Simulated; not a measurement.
# Collinear states of CrPbO3

Level of theory: DFT PBE+U, scalar-relativistic, plane waves, PAW.

```yaml
crystal:
  lattice:
    - [3.91706, 0.00000, 0.00000]
    - [0.00000, 3.91706, 0.00000]
    - [0.00000, 0.00000, 3.91706]
  atoms:
    - { symbol: Cr, position: [0.00000, 0.00000, 0.00000] }
    - { symbol: Pb, position: [0.50000, 0.50000, 0.50000] }
    - { symbol: O, position: [0.00000, 0.00000, 0.50000] }
    - { symbol: O, position: [0.00000, 0.50000, 0.00000] }
    - { symbol: O, position: [0.50000, 0.00000, 0.00000] }
```

```json
{"plane-wave cutoff": "420 eV", "Γ-centred k-mesh": "10×10×10", "occupation rule": "Gaussian smearing, 0.05 eV", "U_eff on Löwdin-orthogonalised atomic d orbitals": "Cr 2 eV", "list of starting moments (μB, in atom order)": "3 0 0 0 0", "check for lower electronic states after the SCF": "on"}
```

All runs keep this geometry, which isn't relaxed for the lowest state (largest force there 0.000 eV/Å, pressure -3.3 GPa) and needn't be a stable compound; relaxing each order can shift differences of a few meV. A propagation vector, in units of the reciprocal vectors, doubles the cell, which takes an equally dense mesh. Site moments are spin moments in atom-centred spheres that scale with the neighbour distance. The states are those that the runs reached from these starts; a lower one can exist.

Problem. Starts tried: ferromagnetic; antiferromagnetic, doubled cell, propagation vector (0, 1/2, 1/2). Which state comes out lowest, and what are the moments?

Solution. The lowest state is ferromagnetic, reached from the start “ferromagnetic”, with site moments (μB) Cr +1.97, O -0.11 (×3).

```tsv
start	ends	energy above lowest (meV/atom)	site moments (μB)	gap on mesh (eV)	P (GPa)
ferromagnetic	ferromagnetic	0.00	Cr +1.97, O -0.11 (×3)	metal	-3.3
antiferromagnetic, doubled cell, propagation vector (0, 1/2, 1/2)	antiferromagnetic	9.35	Cr +1.92, O -0.15, Cr -1.92, O +0.15	metal	-3.7
```

Symmetry holds off the tilts and polar distortions that many cubic perovskites undergo.

Cost: 2 runs of about 3 core-minutes in all, on Arm Neoverse V2 (shared hosts).